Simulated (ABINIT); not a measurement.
# InP (F-43m) in ABINIT: a series of runs

One crystal, InP, is run at these levels: WC, revPBE, PBE, LDA-PZ; tasks: equation of state, band structure.

All numbers are computed with ABINIT 10.8.3 (patched build); they aren't measurements. Logs are shortened: lines on timing, memory, paths and dates and some standing lists are left out, and cuts for length are marked. The log counts tension as positive stress, the text compression.

**The experiment to reproduce.**

From a printed reference work, data compilation, for a bulk crystal of InP: bulk modulus 71 GPa; band gap 1.4236 eV (direct) at 1.6 K.

The results are compared with them further down.

## 1. The structure

Symmetry: F-43m, No. 216, cubic system. The conventional cell has a = 5.861 Å, b = 5.861 Å, c = 5.861 Å, α = 90.00°, β = 90.00°, γ = 90.00°. In (site symmetry -43m) has 4 P at 2.54 Å as nearest neighbours. P (site symmetry -43m) is surrounded by 4 In at 2.54 Å.

## 2. Equation of state, WC

run.abi

```
# Datasets: one volume each
ndtset 7
getwfk -1
scalecart1 3*0.9795861087
scalecart2 3*0.9864848297
scalecart3 3*0.9932883884
scalecart4 3*1.0000000000
scalecart5 3*1.0066227096
scalecart6 3*1.0131594038
scalecart7 3*1.0196128224

# Pseudopotentials
pp_dirpath "./"
pseudos "In.GGA_PBE-JTH_sp.xml, P.GGA_PBE-JTH.xml"

# Structure
acell 3*1.0
rprim
     0.0000000000     5.5378424082     5.5378424082
     5.5378424082     0.0000000000     5.5378424082
     5.5378424082     5.5378424082     0.0000000000
ntypat 2
znucl 49 15
natom 2
typat 1 2
xred
     0.0000000000     0.0000000000     0.0000000000
     0.7500000000     0.7500000000     0.7500000000

# Plane-wave basis
ecut 20.0
pawecutdg 40.0

# k points
kptopt 1
ngkpt 8 8 8
nshiftk 1
shiftk 0.0 0.0 0.0

# Exchange and correlation
ixc 23

# Bands and occupations
nband 8
occopt 3
tsmear 0.00183747

# SCF cycle
nstep 100
tolvrs 1.0e-9

# Output
iomode 3
prtwf 1
prtden 0
prteig 0
prtebands 0
enunit 2
```

Potentials or basis: JTH PAW PBE v2.0 sp.

The run is started by

```sh
abinit run.abi > log 2>&1
```

run.abo:

```text
.Version 10.8.3 of ABINIT
 DATASET    1 : space group F-4 3 m (#216); Bravais cF (face-center cubic)
================================================================================
 Values of the parameters that define the memory need for DATASET  1.
     intxc =       0    ionmov =       0      iscf =      17    lmnmax =      13
     lnmax =       5     mgfft =      32  mpssoang =       3    mqgrid =    3001
     natom =       2  nloc_mem =       2    nspden =       1   nspinor =       1
    nsppol =       1      nsym =      24    n1xccc =       1    ntypat =       2
    occopt =       3   xclevel =       2
       mpw =        1384          nfft =       32768          nkpt =          29
 PAW method is used; the additional fine FFT grid is defined by:
   mgfftf=        45    nfftf =     91125
================================================================================
================================================================================
[... 71 lines left out ...]
 DATASET    7 : space group F-4 3 m (#216); Bravais cF (face-center cubic)
================================================================================
 Values of the parameters that define the memory need for DATASET  7.
     intxc =       0    ionmov =       0      iscf =      17    lmnmax =      13
     lnmax =       5     mgfft =      36  mpssoang =       3    mqgrid =    3001
     natom =       2  nloc_mem =       2    nspden =       1   nspinor =       1
    nsppol =       1      nsym =      24    n1xccc =       1    ntypat =       2
    occopt =       3   xclevel =       2
       mpw =        1556          nfft =       46656          nkpt =          29
 PAW method is used; the additional fine FFT grid is defined by:
   mgfftf=        48    nfftf =    110592
================================================================================
================================================================================

--------------------------------------------------------------------------------
------------- Echo of variables that govern the present computation ------------
--------------------------------------------------------------------------------
 -outvars: echo values of preprocessed input variables --------
            acell      1.0000000000E+00  1.0000000000E+00  1.0000000000E+00 Bohr
              amu      1.14820000E+02  3.09737620E+01
             ecut      2.00000000E+01 Hartree
           enunit           2
           getwfk          -1
              ixc          23
           jdtset        1    2    3    4    5    6    7
         kptrlatt        8    0    0      0    8    0      0    0    8
          kptrlen1     6.13745323E+01
          kptrlen2     6.18067615E+01
          kptrlen3     6.22330285E+01
          kptrlen4     6.26535347E+01
          kptrlen5     6.30684709E+01
          kptrlen6     6.34780179E+01
          kptrlen7     6.38823474E+01
            natom           2
            nband           8
           ndtset           7
            ngfft1         32      32      32
            ngfft2         32      32      32
            ngfft3         32      32      32
            ngfft4         32      32      32
            ngfft5         32      32      32
            ngfft6         32      32      32
            ngfft7         36      36      36
          ngfftdg1         45      45      45
          ngfftdg2         45      45      45
          ngfftdg3         48      48      48
          ngfftdg4         48      48      48
          ngfftdg5         48      48      48
          ngfftdg6         48      48      48
          ngfftdg7         48      48      48
             nkpt          29
            nstep         100
             nsym          24
           ntypat           2
           occopt           3
        pawecutdg      4.00000000E+01 Hartree
         pawxcdev           0
           prtden           0
        prtebands           0
           prteig           0
            rprim1     0.0000000000E+00  5.4247934952E+00  5.4247934952E+00
                       5.4247934952E+00  0.0000000000E+00  5.4247934952E+00
                       5.4247934952E+00  5.4247934952E+00  0.0000000000E+00
            rprim2     0.0000000000E+00  5.4629975250E+00  5.4629975250E+00
                       5.4629975250E+00  0.0000000000E+00  5.4629975250E+00
                       5.4629975250E+00  5.4629975250E+00  0.0000000000E+00
[... 15 lines left out ...]
          spgroup         216
           tolvrs      1.00000000E-09
           tsmear      1.83747000E-03 Hartree
            typat      1  2
           useylm           1
           xangst1     0.0000000000E+00  0.0000000000E+00  0.0000000000E+00
                       4.3060156344E+00  4.3060156344E+00  4.3060156344E+00
           xangst2     0.0000000000E+00  0.0000000000E+00  0.0000000000E+00
                       4.3363406872E+00  4.3363406872E+00  4.3363406872E+00
           xangst3     0.0000000000E+00  0.0000000000E+00  0.0000000000E+00
                       4.3662474303E+00  4.3662474303E+00  4.3662474303E+00
           xangst4     0.0000000000E+00  0.0000000000E+00  0.0000000000E+00
                       4.3957499970E+00  4.3957499970E+00  4.3957499970E+00
           xangst5     0.0000000000E+00  0.0000000000E+00  0.0000000000E+00
                       4.4248617727E+00  4.4248617727E+00  4.4248617727E+00
           xangst6     0.0000000000E+00  0.0000000000E+00  0.0000000000E+00
                       4.4535954462E+00  4.4535954462E+00  4.4535954462E+00
           xangst7     0.0000000000E+00  0.0000000000E+00  0.0000000000E+00
                       4.4819630610E+00  4.4819630610E+00  4.4819630610E+00
            xcart1     0.0000000000E+00  0.0000000000E+00  0.0000000000E+00
                       8.1371902429E+00  8.1371902429E+00  8.1371902429E+00
            xcart2     0.0000000000E+00  0.0000000000E+00  0.0000000000E+00
                       8.1944962874E+00  8.1944962874E+00  8.1944962874E+00
            xcart3     0.0000000000E+00  0.0000000000E+00  0.0000000000E+00
                       8.2510118413E+00  8.2510118413E+00  8.2510118413E+00
            xcart4     0.0000000000E+00  0.0000000000E+00  0.0000000000E+00
                       8.3067636123E+00  8.3067636123E+00  8.3067636123E+00
            xcart5     0.0000000000E+00  0.0000000000E+00  0.0000000000E+00
                       8.3617768954E+00  8.3617768954E+00  8.3617768954E+00
            xcart6     0.0000000000E+00  0.0000000000E+00  0.0000000000E+00
                       8.4160756689E+00  8.4160756689E+00  8.4160756689E+00
            xcart7     0.0000000000E+00  0.0000000000E+00  0.0000000000E+00
                       8.4696826917E+00  8.4696826917E+00  8.4696826917E+00
             xred      0.0000000000E+00  0.0000000000E+00  0.0000000000E+00
                       7.5000000000E-01  7.5000000000E-01  7.5000000000E-01
            znucl       49.00000   15.00000

================================================================================

 chkinp: Checking input parameters for consistency, jdtset=   1.

 chkinp: Checking input parameters for consistency, jdtset=   2.
[... 40 lines left out ...]
 getcut: wavevector=  0.0000  0.0000  0.0000  ngfft=  45  45  45
         ecut(hartree)=     40.000   => boxcut(ratio)=   2.01446

--- Pseudopotential description ------------------------------------------------
- pspini: atom type   1  psp file is ./In.GGA_PBE-JTH_sp.xml
 Pseudopotential format is: paw10
 basis_size (lnmax)=  5 (lmn_size= 13), orbitals=   0   0   1   1   2
 Spheres core radius: rc_sph= 2.90115454
 Shapefunction is SIN type: shapef(r)=[sin(pi*r/rshp)/(pi*r/rshp)]**2
 Radius for shape functions =  2.20905649
 Compensation charge density is not taken into account in XC energy/potential

- pspini: atom type   2  psp file is ./P.GGA_PBE-JTH.xml
 Pseudopotential format is: paw10
 basis_size (lnmax)=  4 (lmn_size=  8), orbitals=   0   0   1   1
 Spheres core radius: rc_sph= 1.60765221
 Shapefunction is SIN type: shapef(r)=[sin(pi*r/rshp)/(pi*r/rshp)]**2
 Radius for shape functions =  1.60765221
 Compensation charge density is not taken into account in XC energy/potential

   2.29043081E+02                                ecore*ucvol(ha*bohr**3)
--------------------------------------------------------------------------------

[... 1107 lines left out ...]
 getcut: wavevector=  0.0000  0.0000  0.0000  ngfft=  36  36  36
         ecut(hartree)=     20.000   => boxcut(ratio)=   2.23940

 getcut : COMMENT -
  Note that boxcut > 2.2 ; recall that boxcut=Gcut(box)/Gcut(sphere) = 2
  is sufficient for exact treatment of convolution.
  Such a large boxcut is a waste : you could raise ecut
  e.g. ecut=   25.074542 Hartrees makes boxcut=2

 Fine grid specifications (used for densities):

 getcut: wavevector=  0.0000  0.0000  0.0000  ngfft=  48  48  48
         ecut(hartree)=     40.000   => boxcut(ratio)=   2.11133
--------------------------------------------------------------------------------
[... 147 lines left out ...]
-Cartesian components of stress tensor (GPa)         [Pressure= -1.0688E+00 GPa]
- sigma(1 1)=  1.06879276E+00  sigma(3 2)=  0.00000000E+00
- sigma(2 2)=  1.06879276E+00  sigma(3 1)=  0.00000000E+00
- sigma(3 3)=  1.06879276E+00  sigma(2 1)=  0.00000000E+00

== END DATASET(S) ==============================================================
================================================================================

 -outvars: echo values of variables after computation  --------
            acell      1.0000000000E+00  1.0000000000E+00  1.0000000000E+00 Bohr
           etotal1    -8.7549935110E+00
           etotal2    -8.7568417706E+00
           etotal3    -8.7582082164E+00
           etotal4    -8.7591449555E+00
           etotal5    -8.7596979195E+00
           etotal6    -8.7599067117E+00
           etotal7    -8.7598075218E+00
            fcart1    -3.5032461608E-46 -2.3266829409E-30 -3.1022439213E-30
                       3.5032461608E-46  2.3266829409E-30  3.1022439213E-30
            fcart2     2.7724942783E-29  1.5402745990E-29 -5.8530434764E-29
                      -2.7724942783E-29 -1.5402745990E-29  5.8530434764E-29
            fcart3    -1.5297244418E-30 -1.5297244418E-30  4.5891733255E-30
                       1.5297244418E-30  1.5297244418E-30 -4.5891733255E-30
            fcart4    -2.4311320409E-29 -1.2155660204E-29  4.8622640817E-29
                       2.4311320409E-29  1.2155660204E-29 -4.8622640817E-29
            fcart5     9.0567648298E-30  7.5473040248E-31 -9.0567648298E-30
                      -9.0567648298E-30 -7.5473040248E-31  9.0567648298E-30
[... 38 lines left out ...]
                       0.0000000000E+00  0.0000000000E+00  0.0000000000E+00
           xangst1     0.0000000000E+00  0.0000000000E+00  0.0000000000E+00
                       4.3060156344E+00  4.3060156344E+00  4.3060156344E+00
           xangst2     0.0000000000E+00  0.0000000000E+00  0.0000000000E+00
                       4.3363406872E+00  4.3363406872E+00  4.3363406872E+00
           xangst3     0.0000000000E+00  0.0000000000E+00  0.0000000000E+00
                       4.3662474303E+00  4.3662474303E+00  4.3662474303E+00
           xangst4     0.0000000000E+00  0.0000000000E+00  0.0000000000E+00
                       4.3957499970E+00  4.3957499970E+00  4.3957499970E+00
           xangst5     0.0000000000E+00  0.0000000000E+00  0.0000000000E+00
                       4.4248617727E+00  4.4248617727E+00  4.4248617727E+00
           xangst6     0.0000000000E+00  0.0000000000E+00  0.0000000000E+00
                       4.4535954462E+00  4.4535954462E+00  4.4535954462E+00
           xangst7     0.0000000000E+00  0.0000000000E+00  0.0000000000E+00
                       4.4819630610E+00  4.4819630610E+00  4.4819630610E+00
             xred      0.0000000000E+00  0.0000000000E+00  0.0000000000E+00
                       7.5000000000E-01  7.5000000000E-01  7.5000000000E-01
 Calculation completed.
```

Run time: 63 s. Hardware: 1 thread of Arm Neoverse V1, shared host; peak memory 0.16 GiB.

Results:

| Quantity | Value |
| --- | --- |
| Equilibrium volume | 26.25 Å³/atom |
| Bulk modulus | 68 GPa |
| Pressure derivative of the bulk modulus | 4.8 |

Energy against volume, from the lowest point:
```csv
volume (Å³/atom),energy (meV/atom)
23.657,66.85
24.160,41.70
24.663,23.11
25.167,10.36
25.670,2.84
26.173,0.00
26.677,1.35
```

Caveat: the cutoff is too short for stress, so the log's stress isn't used; pressures at fixed basis lie under the slope of the energies; the PAW data sets were made with another functional, which shifts forces and pressure a little; this set keeps more shells in the core, which shifts pressures and gaps.

## 3. Equation of state, revPBE

run.abi: that of step 2 with these lines changed.

```diff
@@ -1,2 +1 @@
-# Datasets: one volume each
 ndtset 7
@@ -11,3 +10,2 @@
 
-# Pseudopotentials
 pp_dirpath "./"
@@ -15,3 +13,2 @@
 
-# Structure
 acell 3*1.0
@@ -29,3 +26,2 @@
 
-# Plane-wave basis
 ecut 20.0
@@ -33,3 +29,2 @@
 
-# k points
 kptopt 1
@@ -39,6 +34,4 @@
 
-# Exchange and correlation
-ixc 23
+ixc 14
 
-# Bands and occupations
 nband 8
@@ -47,3 +40,2 @@
 
-# SCF cycle
 nstep 100
@@ -51,3 +43,2 @@
 
-# Output
 iomode 3
@@ -57,2 +48,2 @@
 prtebands 0
-enunit 2
+enunit 1
```

Potentials or basis: JTH PAW PBE v2.0 sp.

The run is started by

```sh
abinit run.abi > log 2>&1
```

run.abo:

```text
.Version 10.8.3 of ABINIT
 DATASET    1 : space group F-4 3 m (#216); Bravais cF (face-center cubic)
================================================================================
 Values of the parameters that define the memory need for DATASET  1.
     intxc =       0    ionmov =       0      iscf =      17    lmnmax =      13
     lnmax =       5     mgfft =      32  mpssoang =       3    mqgrid =    3001
     natom =       2  nloc_mem =       2    nspden =       1   nspinor =       1
    nsppol =       1      nsym =      24    n1xccc =       1    ntypat =       2
    occopt =       3   xclevel =       2
       mpw =        1384          nfft =       32768          nkpt =          29
 PAW method is used; the additional fine FFT grid is defined by:
   mgfftf=        45    nfftf =     91125
================================================================================
================================================================================
[... 71 lines left out ...]
 DATASET    7 : space group F-4 3 m (#216); Bravais cF (face-center cubic)
================================================================================
 Values of the parameters that define the memory need for DATASET  7.
     intxc =       0    ionmov =       0      iscf =      17    lmnmax =      13
     lnmax =       5     mgfft =      36  mpssoang =       3    mqgrid =    3001
     natom =       2  nloc_mem =       2    nspden =       1   nspinor =       1
    nsppol =       1      nsym =      24    n1xccc =       1    ntypat =       2
    occopt =       3   xclevel =       2
       mpw =        1556          nfft =       46656          nkpt =          29
 PAW method is used; the additional fine FFT grid is defined by:
   mgfftf=        48    nfftf =    110592
================================================================================
================================================================================

--------------------------------------------------------------------------------
------------- Echo of variables that govern the present computation ------------
--------------------------------------------------------------------------------
 -outvars: echo values of preprocessed input variables --------
            acell      1.0000000000E+00  1.0000000000E+00  1.0000000000E+00 Bohr
[... 1228 lines left out ...]
         ecut(hartree)=     20.000   => boxcut(ratio)=   2.23940

 getcut : COMMENT -
  Note that boxcut > 2.2 ; recall that boxcut=Gcut(box)/Gcut(sphere) = 2
  is sufficient for exact treatment of convolution.
  Such a large boxcut is a waste : you could raise ecut
  e.g. ecut=   25.074542 Hartrees makes boxcut=2

 Fine grid specifications (used for densities):

 getcut: wavevector=  0.0000  0.0000  0.0000  ngfft=  48  48  48
         ecut(hartree)=     40.000   => boxcut(ratio)=   2.11133
--------------------------------------------------------------------------------
[... 139 lines left out ...]
-Cartesian components of stress tensor (GPa)         [Pressure=  2.3651E+00 GPa]
- sigma(1 1)= -2.36513714E+00  sigma(3 2)=  0.00000000E+00
- sigma(2 2)= -2.36513714E+00  sigma(3 1)=  0.00000000E+00
- sigma(3 3)= -2.36513714E+00  sigma(2 1)=  0.00000000E+00

== END DATASET(S) ==============================================================
================================================================================

 -outvars: echo values of variables after computation  --------
            acell      1.0000000000E+00  1.0000000000E+00  1.0000000000E+00 Bohr
           etotal1    -8.6933397964E+00
           etotal2    -8.6961319736E+00
           etotal3    -8.6984124363E+00
           etotal4    -8.7002339306E+00
           etotal5    -8.7016438814E+00
           etotal6    -8.7026833234E+00
           etotal7    -8.7033891259E+00
            fcart1    -3.1022439213E-30 -7.7556098032E-31  4.6533658819E-30
                       3.1022439213E-30  7.7556098032E-31 -4.6533658819E-30
            fcart2     3.0805491981E-29  3.0805491981E-29 -9.2416475943E-29
                      -3.0805491981E-29 -3.0805491981E-29  9.2416475943E-29
            fcart3     2.1416142186E-29  2.1416142186E-29 -6.4248426557E-29
                      -2.1416142186E-29 -2.1416142186E-29  6.4248426557E-29
            fcart4     1.2155660204E-29 -1.2155660204E-29  1.2155660204E-29
                      -1.2155660204E-29  1.2155660204E-29 -1.2155660204E-29
            fcart5    -2.4151372880E-29  6.7033525618E-46  2.4151372880E-29
                       2.4151372880E-29 -6.7033525618E-46 -2.4151372880E-29
[... 38 lines left out ...]
                       0.0000000000E+00  0.0000000000E+00  0.0000000000E+00
           xangst1     0.0000000000E+00  0.0000000000E+00  0.0000000000E+00
                       4.3060156344E+00  4.3060156344E+00  4.3060156344E+00
           xangst2     0.0000000000E+00  0.0000000000E+00  0.0000000000E+00
                       4.3363406872E+00  4.3363406872E+00  4.3363406872E+00
           xangst3     0.0000000000E+00  0.0000000000E+00  0.0000000000E+00
                       4.3662474303E+00  4.3662474303E+00  4.3662474303E+00
           xangst4     0.0000000000E+00  0.0000000000E+00  0.0000000000E+00
                       4.3957499970E+00  4.3957499970E+00  4.3957499970E+00
           xangst5     0.0000000000E+00  0.0000000000E+00  0.0000000000E+00
                       4.4248617727E+00  4.4248617727E+00  4.4248617727E+00
           xangst6     0.0000000000E+00  0.0000000000E+00  0.0000000000E+00
                       4.4535954462E+00  4.4535954462E+00  4.4535954462E+00
           xangst7     0.0000000000E+00  0.0000000000E+00  0.0000000000E+00
                       4.4819630610E+00  4.4819630610E+00  4.4819630610E+00
             xred      0.0000000000E+00  0.0000000000E+00  0.0000000000E+00
                       7.5000000000E-01  7.5000000000E-01  7.5000000000E-01
 Calculation completed.
```

It took 62 s on 1 thread of Arm Neoverse V1, shared host; peak memory 0.16 GiB.

What came out:

- Equilibrium volume: 27.71 Å³/atom (rough: see the caveat)
- Bulk modulus: 58 GPa (rough)

Energy against volume, from the lowest point:
| volume (Å³/atom) | energy (meV/atom) |
| --- | --- |
| 23.657 | 136.73 |
| 24.160 | 98.74 |
| 24.663 | 67.71 |
| 25.167 | 42.93 |
| 25.670 | 23.75 |
| 26.173 | 9.60 |
| 26.677 | 0.00 |

Caveat: the cutoff is too short for stress, so the log's stress isn't used; pressures at fixed basis lie under the slope of the energies; the minimum lies near or beyond the end of the volumes run; the PAW data sets were made with another functional, which shifts forces and pressure a little; this set keeps more shells in the core, which shifts pressures and gaps.

[end of part 1 of 3]
